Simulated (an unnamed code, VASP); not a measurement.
# Cross-check of Ga48HO71 (H_O) between VASP and the unnamed code

Wanted: the spread between two codes on one cell, functional and k mesh. Of the first pair: The structure shown is the start of the unnamed-code relaxation below; VASP solves that cell, so the two are compared at the walk's first step.

Calculated with the unnamed code; plane waves, with VASP 6.6.1 beside it; HSE06.

### Step 1. The structure

The cell holds 120 atoms: 48 Ga, 71 O and 1 H. Cell: a = 12.253 Å, b = 9.117 Å, c = 11.616 Å, α = 90.0°, β = 103.8°, γ = 90.0°. It derives from Ga2O3 (Ga2O3 (C2/m)). Nearest the centre at fractional (0.664, 0.500, 0.555): H120 at 0.26 Å, Ga24 at 1.84 Å, Ga28 at 2.13 Å, Ga44 at 2.14 Å, O92 at 2.52 Å, O90 at 2.77 Å, O113 at 2.78 Å, O87 at 2.79 Å. The cell carries charge −1.

### Step 2. The unnamed code: relaxation, HSE06

The unnamed code runs on its PAW soft_1 files.

The two programs are compared at the cell with which this relaxation starts, whose forces are those of its first step.

The input, input.yaml:

```yaml
crystal:
  checkpoint: "../qm1.relax.run"
  host: checkpoint
total_charge: -1
basis:
  ecutwfc: 420
  xc_grid: 2
hamiltonian:
  xc: hse06
  pseudopotentials: { kind: paw, paw: { folder: soft_1 } }
kpoints:
  mp_grid: { grid: [1, 1, 1] }
scf:
  occupations: { method: fixed }
  max_iter: 80
output:
  forces: true
  charged_corrections:
    epsilon: [4.07, 4.18, 4.18]
    static_epsilon: [[11.02, 0.0, -0.83], [0.0, 10.83, 0.0], [-0.83, 0.0, 13.62]]
    defect_position: [0.66419, 0.5, 0.554559]
relax:
  f_tol: 0.03
  max_steps: 40
  escape_saddle: false
checkpoint:
  write: "../qm1.hrelax.run"
  compress: false
  write_wavefunctions: true
  write_every: 100000
```

Started as:

```sh
dft run input.yaml --threads 32 --pin off --max-ram 84787MiB --backend cuda --events-out ev --progress --plain --runs-dir out --max-vram 78GiB
```

Numbers of over 12 decimals in the logs are rounded to 6 here.

Log:

```text
crystal.checkpoint: the structure is that of <dir>, a `relax` run, at its step 7: its result, under r2scan at a charge of -1 e; 120 atoms read, 0 with a starting moment; this deck's functional is hse06; no density is read with it (checkpoint.read); crystal.structure_sha256 for this input is
exact exchange: scf.exx.singularity resolves to wigner_seitz, which cuts the screened interaction at the faces of the exchange supercell's Wigner-Seitz cell, so that each pair interacts once, at the shortest of its separations (the periodic images that this leaves out come, for a point-like exchange hole, to about 0.006 eV on a filled level). The cut falls within the interaction's reach, and what an exchange supercel
Engine: dft, aarch64-unknown-linux-gnu
Pseudopotentials: kind: paw
Pseudopotential: Ga, paw, valence charge 13, recommended cutoff 420 eV (normal), soft_1/Ga.paw
Pseudopotential: O, paw, valence charge 6, recommended cutoff 420 eV (normal), soft_1/O.paw
Pseudopotential: H, paw, valence charge 1, recommended cutoff 420 eV (normal), soft_1/H.paw
Functional definition: HSE06
  parameter a = 0.25
  parameter omega = 0.11/bohr
  exchange = pbe_x - a*pbe_x_sr(omega) + a*exact_x_sr(omega)
  correlation = pbe_c
davidson cushion auto → on  (no smearing: the cushion is to keep the highest requested band from converging to the state above it; pin scf.eigensolver.cushion to override)
[...]
Crystal: 120 atoms, lattice volume = 1260.180 Å³
Basis set: ecut = 420 eV, 24677 PW (Γ), exchange–correlation on 180×128×160 points (8 copies of the dense FFT grid, shifted against one another)
Bands: 646, of which v1, the nominal top of the filled ones, is band 526 counted from 1 (525 counted from 0)
Symmetry: 1 space group operations
Space group: P1 (ITA 1), of the structure as read, at distance tolerance 1.1e-4 Å
k-points: 1
Non-local potential: Ga, projectors of the file, l = 0: 2, l = 1: 2, l = 2: 3, l = 3: 1
Non-local potential: O, projectors of the file, l = 0: 2, l = 1: 2, l = 2: 1
Non-local potential: H, projectors of the file, l = 0: 2, l = 1: 1
PAW form: soft (Blöchl's): semilocal exchange-correlation on the pseudo side does not see the compensation charge
PAW frozen core: Ga, regenerated for the run's functional, and the local potential with it (the file was generated under x = pbe(κ = 0.804, μ = 0.219515), c = pbe(β = 0.066725))
PAW frozen core: O, regenerated for the run's functional, and the local potential with it (the file was generated under x = pbe(κ = 0.804, μ = 0.219515), c = pbe(β = 0.066725))
PAW one-centre angular grid: Ga, 590 points (default); XC on 64 Gauss nodes
PAW one-centre angular grid: O, 110 points (default); XC on 96 Gauss nodes
PAW one-centre angular grid: H, 110 points (default); XC on 64 Gauss nodes
Initial density: superposition of atomic densities (chi_scale 0.1, normalization cell, long waves kept (reshape's long-wave potential 0.27 eV rms))
Initial wavefunctions: pseudopotential atomic-orbital guess
[...]
Functional: x = pbe(κ = 0.804, μ = 0.219515), c = pbe(β = 0.066725), warm-up for x = pbe(κ = 0.804, μ = 0.219515) + 0.25 (exact − pbe) at short range (hse, ω = 0.207870 Å⁻¹), c = pbe(β = 0.066725); HSE06 as pw.x's `hse` composes it (authors' and Libxc's form: `xc: wpbeh`)
SCF iter   1: F=—  HF=-221941.348845 eV  |Δ(HF+E_count)|=         —  Δρ=1.19e-1  dr2=8.80e1  Hψ=1945
preconditioner: auto → none  [insulator: Δε(μ)=1.221 eV  Ē_g=18.786 eV  n_scr=386 (ndim 8)  ℏωp=33.9 eV  f_vac=0.000]
SCF iter   2: F=—  HF=-221918.445352 eV  |Δ(HF+E_count)|=    2.29e1  Δρ=4.36e-2  dr2=9.37e0  Hψ=1812
[...]
SCF iter  13: F=-221915.762441 eV  HF=-221915.762441 eV  |Δ(HF+E_count)|=   3.60e-8  Δρ=1.98e-6  dr2=4.13e-8  Hψ=1645
SCF 1 converged in 13 iterations: F = -221915.762441 eV  dr2 = 4.13e-8
  greatest PAW one-centre occupation: 0.998 electrons in one spin orbital (limit 2), on the Ga atom at site 103 (counted from 0), in its partial waves of l = 2
[...]
hybrid outer 1: dexx = +5.567e-1 eV, tail = 2.01e-3 eV
[...]
SCF 3 converged in 6 iterations: F = -221931.645179 eV  dr2 = 3.45e-8
[...]
hybrid outer 2: dexx = +3.538e-5 eV, tail = 1.72e-6 eV, Δε = 2.43e-3 eV (about 8.15e-5 eV left of the loop's levels), ΔF = 5.91e-3 eV/Å (tail 9.64e-4)
[...]
SCF 4 converged in 2 iterations: F = -221931.645164 eV  dr2 = 1.27e-8
[...]
hybrid outer 3: dexx = +5.160e-8 eV, tail = 2.90e-8 eV, Δε = 1.06e-4 eV (about 1.51e-5 eV left of the loop's levels), ΔF = 1.05e-4 eV/Å (tail 2.44e-4)
[...]
relax step   1: F+E_penalty+E_count = -221931.64516383 eV  Δ(F+E_penalty+E_count) = +0.000e0 eV  max|allowed force component| = 1.277e-1 eV/Å  Δτ_max = 0.0000 Å  (29 SCF iters, accepted)
[...]
relax step   2: F+E_penalty+E_count = -221931.65199074 eV  Δ(F+E_penalty+E_count) = -6.827e-3 eV  max|allowed force component| = 3.928e-2 eV/Å  Δτ_max = 0.0073 Å  (11 SCF iters, dr2 threshold 1.02e-6 eV, accepted)
[...]
relax step   3: F+E_penalty+E_count = -221931.65421190 eV  Δ(F+E_penalty+E_count) = -2.221e-3 eV  max|allowed force component| = 1.347e-2 eV/Å  Δτ_max = 0.0055 Å  (12 SCF iters, accepted)
hybrid SCF converged: 2 outer / 12 inner (+0 warm-up), last move |dexx| = 1.63e-6 eV, tail = 7.14e-8 eV
Stability not checked: this state was not tested for a lower state beside it, because the functional holds exact exchange (a hybrid, or Hartree-Fock), whose exchange loop this test does not read (fock_operator; see scf.lower_state_search)
Free energy (F): -221931.654212 eV
Frozen-core exchange: fock
Harris-Foulkes:  -221931.654212 eV  (|F-HF|=4.66e-10)
Internal energy: -221931.654212 eV  (E = F + TS)
E sigma→0 (E₀):  -221931.654212 eV
Fermi energy:    10.870309 eV
--- Per-component energies (eV) ---
  E_band       = -3681.936046
  E_kinetic    = 17484.041200
  E_local      = -84538.171347  (includes V_loc(G=0)·N_el)
  E_nonlocal   = -501.921317
  E_hartree    = 49642.676692
  E_xc         = -6493.259278
  E_vxc        = -7286.624757  (∫ρ·V_xc dr)
  E_exx        = -3723.596703  (= α·E_x^exact, valence–valence)
  E_paw        = -105614.876404  (= ΣΔE_a)
  E_vpaw       = -20677.456722  (= ΣTr[D̂ρ^β])
  E_aug_tail   = 0.041520  (compensation charges beyond the density's cutoff)
  E_ewald      = -88190.083740
  E_core_change = 3.495190  (= ΣΔE_core)
  E_smearing   = -0.000000  (= −TS)
  E_closure    = -0.000024  (closes the sum)
  E_deformation_potential = -17.085743  (in the stress; not in F)
  Σ components = -221931.654212   (vs F -221931.654212, Δ=0.00e0)
--- Forces (eV/Å), atoms counted from 1 ---
  atom   1  Ga    -0.00918617     0.00005998     0.00143857
  atom   2  Ga    -0.01237539     0.00076232     0.00177914
  atom   3  Ga     0.01029599    -0.00047173    -0.00028398
  atom   4  Ga     0.00605911    -0.00003057     0.00090617
  atom   5  Ga     0.00876989     0.00040179     0.00373972
  atom   6  Ga     0.00652383     0.00002818     0.00748384
  [... 114 more lines of this table ...]
  max |Σ_I F_I| component: 2.66e-4 eV/Å
--- Charged-cell corrections in eV (Makov–Payne, q = -1.000 e, ε = [[11.020, 0.000, -0.830], [0.000, 10.830, 0.000], [-0.830, 0.000, 13.620]]) ---
  F (periodic)     = -221931.654212  (uncorrected; the corrections below are reported, never added to it)
  E_corr1          = +0.158240  (monopole, q²α_M/2ε̄L, of the cell on which ε is isotropic)
  F Makov-Payne    = -221931.495972  (F + E_corr1; no measured alignment; for a localised charge, not one spread in a band: unchecked)
  no potential alignment in this run, which stands beside a crystal: run the host's input off dft write-host-input, and read the two finished runs by dft place-levels (neither reads a slab, a wire or a sheet, whose cell leaves a vacuum)
--- Band table (eV) ---
  k-point 0: bands = ["-13.6891", "-13.4146", "-13.2740", "-13.1975", "-13.1041", "-13.0602", "-13.0288", "-12.8753", "-12.8096", "-12.8024", "-12.7837", "-12.6899", "-12.6874", "-12.6731", "-12.6652"
  guard bands above this table: 59 of the run's 646 bands. The solve was not asked for them (output.publish_guard_bands: true or output.eigenvalues: true publishes all)
--- Relaxed structure (3 steps of the walk, 3 accepted, 0 SCFs on fresh bases) ---
  F+E_penalty+E_count = -221931.65421190 eV   max|allowed force component| = 1.347e-2 eV/Å
  atoms:
    - { symbol: Ga, position: [0.341099, 0.000879809, 0.342584] }
    - { symbol: Ga, position: [0.841004, 0.167581, 0.344179] }
    - { symbol: Ga, position: [0.158599, 0.167757, 0.157283] }
    - { symbol: Ga, position: [0.658867, 0.000881532, 0.160153] }
    - { symbol: Ga, position: [0.409389, 0.167566, 0.102893] }
    - { symbol: Ga, position: [0.910207, 0.000883325, 0.106107] }
  [... 114 more lines of this table ...]
```

Run time: 20 s. Hardware: 1 × NVIDIA GB200 (shared by up to 2 runs) with 32 threads of Arm Neoverse V2, shared host; peak memory 2.6 GiB.

### Step 3. VASP: single point, HSE06, start cell, pair 1

The same cell, functional and mesh now go to VASP, with its own data sets.

Lines of VASP's logs that name or quote its potential files are left out.

The run reads the wave functions of an earlier VASP run, which isn't shown here.

The input, INCAR:

```
SYSTEM = Ga48HO71
PREC = Accurate
ENCUT = 520
EDIFF = 1E-06
NELM = 100
ISMEAR = 0
SIGMA = 0.01
LREAL = Auto
ALGO = Normal
LHFCALC = .TRUE.
AEXX = 0.25
GGA = PE
HFSCREEN = 0.208
LASPH = .TRUE.
NELECT = 1052
NBANDS = 610
PRECFOCK = Fast
LORBIT = 11
LWAVE = .FALSE.
LCHARG = .FALSE.
ISIF = 2
```

The input, POSCAR:

```
Ga48HO71
1.0
   12.2531908311      0.0000000000     -0.0052300931
    0.0000000000      9.1168828725      0.0000000000
   -2.7669245884      0.0000000000     11.2819048424
Ga O H
48 71 1
Direct
    0.3408986398      0.0008774929      0.3426533893
    0.8408961901      0.1676011441      0.3443033796
[... 5 atom lines left out ...]
    0.5904539371      0.1679302039      0.3982561626
[... 1 atom line left out ...]
    0.8436575202      0.1655170985      0.8469680024
[... 1 atom line left out ...]
    0.6599239068      0.0008774929      0.6571099089
    0.4097541354      0.1673817709      0.6020386758
[... 3 atom lines left out ...]
    0.3408185696      0.3344344819      0.3422988021
    0.8418248749      0.5008290733      0.3419105972
[... 1 atom line left out ...]
    0.6590659232      0.3343247953      0.1578143940
[... 3 atom lines left out ...]
    0.5907281127      0.5008290733      0.3962176269
[... 1 atom line left out ...]
    0.8436438299      0.5009387599      0.8407633700
[... 1 atom line left out ...]
    0.6578861223      0.3209430285      0.6704932289
    0.4085098188      0.5008290733      0.6019494615
    0.9106572535      0.3338860488      0.6019163357
[... 1 atom line left out ...]
    0.5905588734      0.5009387599      0.8971081408
    0.3408185696      0.6673333512      0.3422988021
    0.8408961901      0.8341666890      0.3443033796
[... 1 atom line left out ...]
    0.6590659232      0.6673333512      0.1578143940
[... 3 atom lines left out ...]
    0.5904539371      0.8337279426      0.3982561626
[... 1 atom line left out ...]
    0.8436575202      0.8362507347      0.8469680024
[... 1 atom line left out ...]
    0.6578861223      0.6808248046      0.6704932289
    0.4098357554      0.8343860623      0.6020387137
    0.9106572535      0.6677720977      0.6019163357
[... 9 atom lines left out ...]
    0.6733521423      0.1679302039      0.2832430994
[... 11 atom lines left out ...]
    0.6742962665      0.1644202323      0.7861727923
[... 1 atom line left out ...]
    0.6644450174      0.1699045630      0.5564197888
[... 3 atom lines left out ...]
    0.5039282741      0.3349829150      0.3721566216
[... 5 atom lines left out ...]
    0.6727916506      0.5008290733      0.2807609891
[... 2 atom lines left out ...]
    0.3358184588      0.5008290733      0.4452046380
    0.8338201948      0.3357507213      0.4459673280
[... 1 atom line left out ...]
    0.5045506960      0.3339957354      0.8693247270
    0.4988054960      0.3356410346      0.6245052496
    0.9970181271      0.5008290733      0.6283703503
[... 1 atom line left out ...]
    0.8226093722      0.3383832000      0.7140019736
[... 1 atom line left out ...]
    0.6692947187      0.5009387599      0.7726975715
[... 2 atom lines left out ...]
    0.8346043069      0.3356410346      0.9434900584
[... 1 atom line left out ...]
    0.5039282741      0.6667849182      0.3721566216
[... 5 atom lines left out ...]
    0.6733521423      0.8338376292      0.2832430994
[... 3 atom lines left out ...]
    0.8338201948      0.6660171119      0.4459673280
[... 1 atom line left out ...]
    0.5045506960      0.6677720977      0.8693247270
    0.4988054960      0.6661267985      0.6245052496
[... 2 atom lines left out ...]
    0.8226093722      0.6633846332      0.7140019736
[... 1 atom line left out ...]
    0.6742962665      0.8373476008      0.7861727923
[... 1 atom line left out ...]
    0.6644450174      0.8318632702      0.5564197888
[... 1 atom line left out ...]
    0.8345842894      0.6662364851      0.9434014116
    0.6614503887      0.5008290733      0.5319544466
```

The input, KPOINTS:

```
Automatic mesh
0
Gamma
1 1 1
0 0 0
```

The projector-augmented-wave data sets are Ga_d, O and H (PBE family, release 64).

Started as:

```sh
export OMP_NUM_THREADS=3
mpirun -np 1 vasp_gam
```

Log:

```text
[banner, memory and clock lines left out]
running    1 mpi-ranks, on    1 nodes
[...]
Offloading initialized ...    1 GPUs detected
[...]
LDA part: xc-table for (Slater+PW92), standard interpolation
 found WAVECAR, reading the header
 POSCAR, INCAR and KPOINTS ok, starting setup
[...]
reading WAVECAR
 the WAVECAR file was read successfully
 initial charge from wavefunction
 entering main loop
       N       E                     dE             d eps       ncg     rms          rms(c)
DAV:   1    -0.885665558488E+03   -0.88567E+03   -0.30935E+01  1640   0.281E+01    0.382E+00
DAV:   2    -0.886219916748E+03   -0.55436E+00   -0.80794E+00  1520   0.777E+00    0.265E+00
DAV:   3    -0.886216995233E+03    0.29215E-02   -0.12367E+00  1584   0.259E+00    0.183E+00
DAV:   4    -0.886186037419E+03    0.30958E-01   -0.12500E-01  1528   0.112E+00    0.113E+00
[...]
DAV:  12    -0.886168985952E+03    0.46671E-05   -0.14485E-05  1392   0.224E-02    0.143E-02
DAV:  13    -0.886168984113E+03    0.18387E-05   -0.77826E-06  1240   0.113E-02    0.844E-03
DAV:  14    -0.886168983354E+03    0.75896E-06   -0.36741E-06   952   0.938E-03
   1 F= -.88616898E+03 E0= -.88616898E+03  d E =-.201842E-17
```

Parts of OUTCAR (step 3):

```text
  FREE ENERGIE OF THE ION-ELECTRON SYSTEM (eV)
  ---------------------------------------------------
  free  energy   TOTEN  =      -886.1689833542 eV

  energy  without entropy=     -886.1689833542  energy(sigma->0) =     -886.16898335
```

The run ends at a pressure of 4.30 GPa, with forces up to 0.091 eV/Å.

### Step 4. Comparison

Known differences besides the potentials themselves: exact exchange at q = 0 is treated differently, which shows on coarse meshes; VASP keeps PBE cores, the unnamed code makes them for the functional; fixed occupations in the unnamed code, narrow Gaussian smearing in VASP; the cutoff is 420 eV in the unnamed code and 520 eV in VASP (PREC = Accurate, projectors in real space); VASP takes a coarser grid for exact exchange (PRECFOCK = Fast). Total energies have different zeros and are not compared.

Forces on 8 of the 120 atoms, those with the largest forces and the largest differences (eV/Å; atoms numbered as in POSCAR):

| atom | unnamed code x, y, z | VASP x, y, z |
| --- | --- | --- |
| Ga24 | -0.045, 0.000, -0.128 | -0.034, 0.009, -0.084 |
| Ga28 | 0.012, -0.070, 0.049 | -0.016, -0.049, 0.018 |
| Ga44 | 0.011, 0.070, 0.049 | -0.015, 0.051, 0.017 |
| O50 | 0.057, 0.000, 0.019 | 0.069, -0.007, 0.021 |
| O74 | 0.054, -0.011, 0.026 | 0.065, -0.016, 0.028 |
| O79 | -0.002, 0.000, 0.019 | -0.037, -0.006, 0.047 |
| O96 | 0.050, 0.000, 0.017 | 0.064, -0.015, 0.019 |
| O97 | 0.054, 0.011, 0.026 | 0.063, -0.004, 0.031 |

The forces differ by 14 meV/Å r.m.s., which is 57.4 % of the r.m.s. force of 0.025 eV/Å (both taken over all components). The cell carries a charge of -1 e against a uniform background, so its pressure also hangs on how the neutralising background is counted, and in a defect's cell a gap may be the spacing between its levels.

### Step 5. The unnamed code: relaxation, HSE06

This run makes the geometry at which the two programs are then compared.

The structure compared here is the end of the unnamed-code relaxation.

This is the run of step 2 again, met here at its other cell.

(Continued in part 2 of 2.)

[Lines on the potential files, build, host, timing and source positions are cut from VASP's logs without a mark.]

[Logs are printed without paths, hosts, clocks, repeated set-up lines and the standing remarks that a program may print on its own settings, such as how far it seeks lower states.]

[Hosts, paths, dates, database ids (printed as entryN), source tags and the programs' standing remarks are cut or masked in the printed files.]

[VASP runs that did not converge can be left out without a line of their own.]
